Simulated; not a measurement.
A 5-atom cell of BaMg₂As₂ (P-3m1) from a materials database was relaxed with 4 functionals in a PAW code, cell and atoms free, the symmetry of the start kept (meshes: PBE 6×6×4, r2SCAN 6×6×4, PBEsol 6×6×4, LDA 6×6×4). Spin-unpolarised throughout; all numbers are computed.

The PBE result:
```cif
data_structure
_symmetry_space_group_name_H-M 'P-3m1'
_symmetry_Int_Tables_number 164
_cell_length_a 4.5118
_cell_length_b 4.5118
_cell_length_c 7.7644
_cell_angle_alpha 90.000
_cell_angle_beta 90.000
_cell_angle_gamma 120.000
_cell_volume 136.88
loop_
_atom_site_label
_atom_site_type_symbol
_atom_site_symmetry_multiplicity
_atom_site_Wyckoff_symbol
_atom_site_fract_x
_atom_site_fract_y
_atom_site_fract_z
_atom_site_occupancy
Ba1 Ba 1 a 0.00000 0.00000 0.00000 1
Mg1 Mg 2 d 0.66667 0.33333 0.37697 1
As1 As 2 d 0.66667 0.33333 0.72794 1
```

Space group P-3m1 (No. 164), trigonal; conventional cell a = 4.512 Å, c = 7.764 Å, 27.38 Å³ an atom. Ba has 6 As at 3.35 Å; Mg has 4 As at 2.73 Å; As has 4 Mg at 2.73 Å and 3 Ba at 3.35 Å.

Problem. Order the functionals by the relaxed volume, smallest first.
A. PBEsol
B. LDA
C. r2SCAN
D. PBE

Solution. B (25.57 Å³/atom), A (26.40 Å³/atom), C (27.03 Å³/atom), D (27.38 Å³/atom).

Problem. How does the cell change with LDA?

Solution. a = 4.416 Å, c = 7.569 Å; the volume differs by -6.6 % from PBE's. Ba is surrounded by 6 As at 3.27 Å; Mg is surrounded by 4 As at 2.67–2.68 Å; As is surrounded by 4 Mg at 2.67–2.68 Å and 3 Ba at 3.27 Å.

Problem. What lattice does PBEsol give?

Solution. a = 4.463 Å, c = 7.650 Å; the volume differs by -3.6 % from PBE's. Around Ba lie 6 As at 3.30 Å; around Mg lie 4 As at 2.70–2.71 Å; around As lie 4 Mg at 2.70–2.71 Å and 3 Ba at 3.30 Å.

Problem. Held at the r2SCAN cell, what mean stress do LDA and PBE find, and does its sign point to their own minimum?

Solution. Yes. LDA -2.54 GPa, and its relaxed volume is -5.4 % from r2SCAN's; PBE +0.68 GPa, and its relaxed volume is +1.3 % from r2SCAN's. Compression counts positive, so a positive stress asks for a larger cell.

Wall times with 5 atoms in the input: LDA single point, 1.7 s; PBE band structure, 3.1 s; PBEsol relaxation, 5.7 s; LDA relaxation, 6.5 s; r2SCAN relaxation, 11 s; PBE relaxation, 12 s. They ran on 4 threads of Intel Xeon Platinum 8488C (Sapphire Rapids). Launch command: `dft run input.yaml --threads 4 --pin off --max-ram 5529MiB --backend cpu --events-out ev --progress --plain --runs-dir out`. This isn't a like-for-like benchmark. The hosts were shared, so the times are rough. The program was a development build.
